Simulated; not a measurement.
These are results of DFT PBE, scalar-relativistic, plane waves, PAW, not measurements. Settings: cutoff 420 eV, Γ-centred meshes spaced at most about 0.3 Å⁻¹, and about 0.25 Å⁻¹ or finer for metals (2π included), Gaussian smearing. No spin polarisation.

Temperature and zero-point effects are left out.

Two forms of SnSe2 were relaxed alike.

A.

```cif
data_structure
_symmetry_space_group_name_H-M 'P-6m2'
_symmetry_Int_Tables_number 187
_cell_length_a 3.7951
_cell_length_b 3.7951
_cell_length_c 12.3409
_cell_angle_alpha 90.000
_cell_angle_beta 90.000
_cell_angle_gamma 120.000
_cell_volume 153.93
loop_
_atom_site_label
_atom_site_type_symbol
_atom_site_symmetry_multiplicity
_atom_site_Wyckoff_symbol
_atom_site_fract_x
_atom_site_fract_y
_atom_site_fract_z
_atom_site_occupancy
Sn1 Sn 1 a 0.00000 0.00000 0.00000 1
Se1 Se 2 h 0.33333 0.66667 0.13982 1
```

B.

```cif
data_structure
_symmetry_space_group_name_H-M 'Fmmm'
_symmetry_Int_Tables_number 69
_cell_length_a 3.8865
_cell_length_b 7.9796
_cell_length_c 11.9292
_cell_angle_alpha 90.000
_cell_angle_beta 90.000
_cell_angle_gamma 90.000
_cell_volume 369.95
loop_
_atom_site_label
_atom_site_type_symbol
_atom_site_symmetry_multiplicity
_atom_site_Wyckoff_symbol
_atom_site_fract_x
_atom_site_fract_y
_atom_site_fract_z
_atom_site_occupancy
Sn1 Sn 4 a 0.00000 0.00000 0.00000 1
Se1 Se 8 i 0.50000 0.00000 0.84165 1
```

Question: Which would you expect to be lower, and how large is the difference?

Answer: A is lower, by 87 meV/atom. A has space group P-6m2 (No. 187), 51.3 Å³/atom and a gap of 0.05 eV on its mesh; B has space group Fmmm (No. 69), 30.8 Å³/atom and no gap. Counting Se atoms around Sn (those within 1.25 times the shortest such distance or 1.15 times the sum of covalent radii), A has Sn 6 and B has Sn 4. In A, around Sn lie 6 Se at 2.79 Å; Se is surrounded by 3 Sn at 2.79 Å. In B, Sn has 4 Se at 2.71 Å; Se is surrounded by 2 Sn at 2.71 Å and 2 Se at 2.93 Å. Both come from invented guesses. The lowest form computed isn't among them: it has the cadmium iodide type, space group P-3m1 (No. 164), 30.2 Å³/atom, is reached from a cell as deposited in COD and lies 267 meV/atom below the best shown.

Weakly bound directions are ill-defined at this level, which has no dispersion term (P-6m2, Fmmm), and this can change margins and order among such cells. The zero gap of Fmmm may come from the functional, which often closes small gaps. Cells relaxed within their symmetry can be saddle points. Some structure types and database cells were kept out of the candidates from the start, so a known form may be missing.
